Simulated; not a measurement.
# KBiS2: one crystal by all-electron and frozen-core methods

The same cell of KBiS2 is computed with LAPW, all electrons, PAW on the default files and all-electron PAW on datasets made for the crystal, to set the results side by side.

Program: an electronic-structure code. Level of theory: DFT PBE, scalar-relativistic. These are calculated values, not measurements.

### Step 1. The system as given

The structure is trigonal, space group R-3m (No. 166). The conventional cell has a = 4.129 Å, b = 4.129 Å, c = 22.090 Å, α = 90.00°, β = 90.00°, γ = 120.00°. K (site symmetry -3m) is surrounded by 6 S at 3.18 Å. Around Bi (site symmetry -3m) lie 6 S at 2.85 Å. Around S (site symmetry 3m) lie 3 Bi at 2.85 Å and 3 K at 3.18 Å.

Coordinates:

```cif
data_structure
_symmetry_space_group_name_H-M 'R-3m:H'
_symmetry_Int_Tables_number 166
_cell_length_a 4.1288
_cell_length_b 4.1288
_cell_length_c 22.0904
_cell_angle_alpha 90.000
_cell_angle_beta 90.000
_cell_angle_gamma 120.000
_cell_volume 326.12
loop_
_atom_site_label
_atom_site_type_symbol
_atom_site_symmetry_multiplicity
_atom_site_Wyckoff_symbol
_atom_site_fract_x
_atom_site_fract_y
_atom_site_fract_z
_atom_site_occupancy
K1 K 3 b 0.33333 0.66667 0.16667 1
Bi1 Bi 3 a 0.00000 0.00000 0.00000 1
S1 S 6 c 0.66667 0.33333 0.07106 1
```

The file gives the conventional cell by its symmetry; the runs use the cell typed in the input.

The cell is a measured one (Crystallography Open Database entry 1559617); the temperature and pressure of the measurement aren't taken into account, and nothing was relaxed.

Atoms are numbered in the order of the input: K1, Bi2, S3, S4.

### Step 2. LAPW, all electrons

Input file input.yaml:

```yaml
crystal:
  lattice:
    - [2.0643987687, 1.1918811848, 7.36347]
    - [-2.0643987687, 1.1918811848, 7.36347]
    - [0.0, -2.3837623696, 7.36347]
  atoms:
    - { symbol: K, position: [0.5, 0.5, 0.5] }
    - { symbol: Bi, position: [0.0, 0.0, 0.0] }
    - { symbol: S, position: [0.73773, 0.73773, 0.73773] }
    - { symbol: S, position: [0.26227, 0.26227, 0.26227] }
kpoints:
  mp_grid: { grid: [7, 7, 7] }
  band_path:
    path:
      - [0.0, 0.0, 0.0]
      - [0.5, 0.5, 0.5]
      - [0.815866683, 0.184133317, 0.5]
      - [0.5, -0.184133317, 0.184133317]
      - [0.5, 0.0, 0.0]
      - [0.0, 0.0, 0.0]
      - [0.3420666585, -0.3420666585, 0.0]
      - [0.6579333415, 0.0, 0.3420666585]
      - [0.5, 0.0, 0.5]
    npoints: 8
scf:
  occupations: { method: fermi_dirac, width: 0.03 }
hamiltonian:
  xc: pbe
  pseudopotentials: { kind: all_electron, lapw: { basis_error: 0.0005 } }
output:
  forces: true
  stress: true
  eigenvalues: true
  populations: true
  dos: { projected: true, de: 0.2, e_range: [-14, 8] }
```

Output:

```text
K: projections on atomic orbitals take those of the free atom 1s2 2s2 2p6 3s2 3p6 4s1, of charge +0.00 (hamiltonian.pseudopotentials.projection_atoms)
Bi: projections on atomic orbitals take those of the free atom 1s2 2s2 2p6 3s2 3p6 3d10 4s2 4p6 4d10 4f14 5s2 5p6 5d10 6s2 6p3, of charge +0.00 (hamiltonian.pseudopotentials.projection_atoms)
S: projections on atomic orbitals take those of the free atom 1s2 2s2 2p6 3s2 3p4, of charge +0.00 (hamiltonian.pseudopotentials.projection_atoms)
LAPW: plane waves up to 7.372 Å⁻¹, error target 5.0e-4 eV per atom; small_component_spin mean_spin; S in spheres of 1.254 Å, 14 of its electrons in bands, Dirac shells []; K in spheres of 1.600 Å, 9 of its electrons in bands, Dirac shells []; Bi in spheres of 1.600 Å, 37 of its electrons in bands, Dirac shells []
Engine: dft
Pseudopotentials: kind: all_electron
Pseudopotential: K, LAPW, valence charge 9, Koelling and Harmon's equation, gaussian nucleus
Pseudopotential: Bi, LAPW, valence charge 37, Koelling and Harmon's equation, gaussian nucleus
Pseudopotential: S, LAPW, valence charge 14, Koelling and Harmon's equation, gaussian nucleus
Functional definition: PBE
  parameter kappa = 0.804
  parameter beta = 0.06672455060314922
  exchange = pbe_x(kappa = kappa, mu = beta*pi^2/3)
  correlation = pbe_c(beta = beta)
Crystal: 4 atoms, lattice volume = 108.708 Å³
Basis set: ecut = 207.03901253091314 eV, 737 PW (Γ), FFT grids on a1−a3, a2−a3, a3, exchange–correlation at level 2
Bands: 45, of which v1, the nominal top of the filled ones, is band 37 counted from 1 (36 counted from 0)
Symmetry: 12 space group operations
Space group: R-3m (ITA 166), of the structure as read, at distance tolerance 4.8e-5 Å
k-points: 44 of 343
Non-local potential: K, projectors of the file, none
Non-local potential: Bi, projectors of the file, none
Non-local potential: S, projectors of the file, none
Initial density: superposition of atomic densities (chi_scale 0.1, normalization cell, long waves kept (reshape's long-wave potential 0.07 eV rms))
Initial wavefunctions: plane waves of lowest kinetic energy (no species holds an atomic orbital)
Functional: x = pbe(κ = 0.804, μ = 0.2195149727645171), c = pbe(β = 0.06672455060314922)
iter 1 solved again at ethr=5.81e-3 eV; its pass at ethr=1.00e-1 eV (dr2=4.30e0 eV) is discarded
SCF iter   1: F=—  HF=-623820.496789 eV  |F-HF|=—  |Δ(HF+E_count)|=         —  Δρ=3.84e-2  dr2=4.30e0  ethr=5.81e-3  ⟨swp⟩=2.0  Hψ=12698  notcnv=0
preconditioner: auto → Resta (q_TF=auto, 2.559 Å⁻¹)  ε∞=2.6  [insulator: Δε(μ)=2.375 eV  Ē_g=16.576 eV  σ=0.030 eV  W_gap=1.00  n_scr=28 (ndim 8)  ℏωp=20.8 eV  f_vac=0.087  D(μ)=0.00/eV (n_scr^D=0)  ε∞_Penn≈2.6]
iter 2 solved again at ethr=2.47e-4 eV; its pass at ethr=5.81e-3 eV (dr2=1.83e-1 eV) is discarded
SCF iter   2: F=—  HF=-623819.158948 eV  |F-HF|=—  |Δ(HF+E_count)|=    1.34e0  Δρ=9.66e-3  dr2=1.83e-1  ethr=2.47e-4  ⟨swp⟩=2.3  Hψ=10357  notcnv=0
SCF iter   3: F=—  HF=-623819.163344 eV  |F-HF|=—  |Δ(HF+E_count)|=         —  Δρ=6.77e-3  dr2=1.02e-1  ethr=2.47e-4  ⟨swp⟩=2.0  Hψ=6331  notcnv=0
the basis was enlarged: its passes take 382.2 KiB over the memory plan, 1 of 1 planned eigensolver slots
SCF iter   4: F=—  HF=-623819.181420 eV  |F-HF|=—  |Δ(HF+E_count)|=   1.81e-2  Δρ=1.13e-3  dr2=2.75e-3  ethr=1.38e-4  ⟨swp⟩=2.9  Hψ=6139  notcnv=0
SCF iter   5: F=—  HF=-623819.178632 eV  |F-HF|=—  |Δ(HF+E_count)|=   2.79e-3  Δρ=4.46e-4  dr2=2.35e-4  ethr=3.72e-6  ⟨swp⟩=3.0  Hψ=6271  notcnv=0
SCF iter   6: F=—  HF=-623819.179022 eV  |F-HF|=—  |Δ(HF+E_count)|=   3.89e-4  Δρ=1.49e-4  dr2=3.44e-5  ethr=3.17e-7  ⟨swp⟩=3.0  Hψ=6383  notcnv=0
SCF iter   7: F=—  HF=-623819.179122 eV  |F-HF|=—  |Δ(HF+E_count)|=   1.01e-4  Δρ=5.11e-5  dr2=4.24e-6  ethr=4.65e-8  ⟨swp⟩=3.0  Hψ=6392  notcnv=0
SCF iter   8: F=—  HF=-623819.179132 eV  |F-HF|=—  |Δ(HF+E_count)|=   9.60e-6  Δρ=1.18e-5  dr2=4.33e-7  ethr=5.72e-9  ⟨swp⟩=3.0  Hψ=6378  notcnv=0
SCF iter   9: F=-623819.179132 eV  HF=-623819.179132 eV  |F-HF|=5.47e-9  |Δ(HF+E_count)|=   6.85e-7  Δρ=3.26e-6  dr2=3.50e-8  ethr=5.85e-10  ⟨swp⟩=3.0  Hψ=6387  notcnv=0
SCF 1 converged in 9 iterations: F = -623819.179132 eV  dr2 = 3.50e-8
NSCF: frozen V_eff on 65 k-points
SCF converged after 9 iterations
Free energy (F): -623819.179132 eV
Harris-Foulkes:  -623819.179132 eV  (|F-HF|=5.47e-9)
Internal energy: -623819.179132 eV  (E = F + TS)
E sigma→0 (E₀):  -623819.179132 eV
Fermi energy:    8.186283 eV
--- Per-component energies (eV) ---
  E_band       = -5411.935418
  E_kinetic    = 716357.753667
  E_xc         = -13112.627414
  E_electrostatic = -1327064.305385  (all electrons and nuclei)
  E_smearing   = -0.000000  (= −TS)
  E_closure    = 0.000000  (closes the sum)
  E_atoms      = -623802.863604  (free atoms, spherical and without spin; not in F)
  Σ components = -623819.179132   (vs F -623819.179132, Δ=0.00e0)
  Basis errors (estimates in eV, not in F): energy 1.7e-4 per atom: plane waves 1.5e-4 (8.5e-5 summed), levels above the bands 1.7e-105, relativity 1.2e-8, radial functions 1.8e-5, core shells 4.6e-7; eigenvalues (radial functions only) 6.5e-6; not estimated: angular momenta, meshes, grids; target (lapw.basis_error) 5.0e-4; muffin-tin radii S 1.254 Å, K 1.600 Å, Bi 1.600 Å
--- Forces (eV/Å), atoms counted from 1 ---
  atom   1  K      0.00000000    -0.00000000     0.00000000
  atom   2  Bi     0.00000000     0.00000000     0.00000000
  atom   3  S      0.00000000     0.00000000     0.04882143
  atom   4  S      0.00000000    -0.00000000    -0.04882143
  max |Σ_I F_I| component: 1.48e-31 eV/Å
--- Stress (GPa, compression-positive) ---
        1.084944       0.000000       0.000000
        0.000000       1.084944       0.000000
        0.000000       0.000000       1.188395
  P = ⅓ Tr σ = 1.1194 GPa (11.194 kbar)
--- Band table (eV; the first three rows and the last of 44) ---
  k-point 0: bands = ["-196.6320", "-196.6320", "-145.2127", "-141.4103", "-141.4103", "-141.4103", "-141.4103", "-141.3997", "-141.3997", "-140.3390", "-140.3361", "-140.3361", "-140.3345", "-140.3330", "-140.3330", "-140.3325", "-83.4840", "-83.4739", "-83.4739", "-21.5976", "-14.8686", "-14.8555", "-14.8555", "-14.8471", "-14.8471", "-5.6082", "-5.3220", "-5.0512", "-5.0512", "-3.5047", "-0.3593", "6.2425", "6.2425", "6.3779", "6.5285", "6.6637", "6.6637", "9.0269", "10.4915", "10.4915", "12.4420", "13.9702", "14.2563", "14.2563", "15.2906"]
  k-point 1: bands = ["-196.6320", "-196.6320", "-145.2127", "-141.4103", "-141.4103", "-141.4103", "-141.4103", "-141.3997", "-141.3997", "-140.3390", "-140.3361", "-140.3361", "-140.3345", "-140.3330", "-140.3330", "-140.3325", "-83.4840", "-83.4739", "-83.4739", "-21.5945", "-14.8663", "-14.8568", "-14.8504", "-14.8502", "-14.8477", "-5.4838", "-5.2706", "-5.0603", "-5.0441", "-3.4817", "-0.5601", "5.1720", "5.8475", "5.9261", "6.5294", "6.7788", "7.2816", "9.6522", "10.3254", "10.7510", "12.8302", "13.8283", "14.4592", "14.6682", "15.0043"]
  k-point 2: bands = ["-196.6320", "-196.6320", "-145.2127", "-141.4103", "-141.4103", "-141.4103", "-141.4103", "-141.3997", "-141.3997", "-140.3390", "-140.3361", "-140.3361", "-140.3345", "-140.3330", "-140.3330", "-140.3325", "-83.4840", "-83.4739", "-83.4739", "-21.5876", "-14.8686", "-14.8591", "-14.8505", "-14.8496", "-14.8382", "-5.3255", "-5.2006", "-5.0808", "-4.7626", "-3.4271", "-1.1735", "4.2771", "5.2052", "5.2987", "6.4180", "6.7746", "7.2173", "9.9899", "11.1784", "11.4707", "12.8651", "13.6296", "14.3644", "15.1444", "15.6315"]
  k-point 43: bands = ["-196.6320", "-196.6320", "-145.2127", "-141.4103", "-141.4103", "-141.4103", "-141.4103", "-141.3997", "-141.3997", "-140.3390", "-140.3361", "-140.3361", "-140.3345", "-140.3330", "-140.3330", "-140.3325", "-83.4840", "-83.4739", "-83.4739", "-21.5945", "-14.8663", "-14.8568", "-14.8504", "-14.8502", "-14.8477", "-5.7042", "-5.1177", "-5.0604", "-4.8055", "-3.7145", "-0.4786", "5.3566", "5.8579", "5.9462", "6.1187", "6.7688", "7.3319", "9.6456", "10.6997", "10.7039", "12.4735", "13.7069", "14.6489", "14.9392", "15.5299"]
--- Löwdin populations: 4 sites ---
  site symbol       q [e]
     0      K     18.2910
     1     Bi     82.1608
     2      S     16.7010
     3      S     16.7010
  spilling = 0.001090 (of n_electrons = 134.000000)
```

Run time: 20 s. Hardware: 1 thread, shared host.

Result: pressure 1.12 GPa; gap 1.46 eV, indirect from Γ–S0 to T; largest force 0.049 eV/Å.

At the corners of the path (eV, zero at the valence-band top):

```csv
point,band 34,band 35,band 36,band 37,band 38,band 39,band 40
Γ,-1.03,-0.88,-0.74,-0.74,1.62,3.08,3.08
T,-1.24,-0.64,-0.64,-0.31,1.46,2.93,2.93
H2,-2.98,-1.00,-0.95,-0.05,3.75,4.06,4.41
H0,-2.98,-1.00,-0.95,-0.05,3.75,4.06,4.41
L,-2.41,-0.97,-0.70,-0.48,2.75,3.98,4.40
Γ,-1.03,-0.88,-0.74,-0.74,1.62,3.08,3.08
S0,-3.02,-1.03,-0.94,-0.06,3.82,4.04,4.45
S2,-3.02,-1.03,-0.94,-0.06,3.82,4.04,4.45
F,-2.16,-0.98,-0.87,-0.79,2.77,4.13,4.26
```

States per cell, counted by energy window (eV from the valence-band top, on a grid of 0.20 eV):

```csv
from,to,total,S 3p,Bi 6p,Bi 6s
-10,-9,1.13,0.11,0.01,0.71
-9,-8,0.75,0.07,0.01,0.40
-8,-7,0.11,0.01,0.00,0.05
-7,-6,0.00,0.00,0.00,0.00
-6,-5,0.00,0.00,0.00,0.00
-5,-4,0.00,0.00,0.00,0.00
-4,-3,1.91,1.14,0.67,0.00
-3,-2,3.15,2.09,0.91,0.01
-2,-1,2.86,2.47,0.23,0.01
-1,0,4.09,3.71,0.02,0.23
0,1,0.00,0.00,0.00,0.00
1,2,0.08,0.01,0.05,0.00
2,3,1.27,0.28,0.75,0.00
3,4,3.37,0.97,1.93,0.00
4,5,1.89,0.45,0.65,0.00
5,6,1.57,0.06,0.04,0.01
```

(Continued in part 2 of 2.)
